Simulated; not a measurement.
The system is As.

```
As
1.0
     1.82500   -5.50000    0.00000
     1.82500    5.50000    0.00000
     0.00000    0.00000    4.47000
As
4
Direct
  0.39000 0.61000 0.56000
  0.89000 0.11000 0.94000
  0.61000 0.39000 0.44000
  0.11000 0.89000 0.06000
```

This isn't the form of As at room conditions, which is rhombohedral.

Base run:

- Program: an electronic-structure code
- Functional: PBEsol
- Potentials or basis: all-electron LAPW, scalar-relativistic
- Cutoff: 275 eV
- Density cutoff: 1100 eV
- Basis error allowed: 0.002 eV/atom
- k mesh: 8 × 8 × 6
- Occupations: fermi-dirac, width 0.05 eV
- Spin: no spin polarisation

Its results: pressure -0.3 GPa; largest force 0.113 eV/Å.

Q: After a change of settings the same cell gave: pressure -1.9 GPa; largest force 0.192 eV/Å. Which change was it?
A. functional from PBEsol to LDA
B. k mesh from 8 × 8 × 6 to 6 × 6 × 4
C. basis error allowed from 0.002 eV/atom to 0.001 eV/atom
D. functional from PBEsol to r2SCAN

A: A.

LDA binds more tightly than PBEsol, so the same cell stands under less pressure.

Not every run made on this cell is shown here.

Timing: 5 timed runs behind this (inputs of 4 atoms) needed 42 to 56 s of wall time each (median 54 s), on 2 threads of various Arm Neoverse and Intel Xeon processors. The hosts were shared with other jobs. The program was a development build.
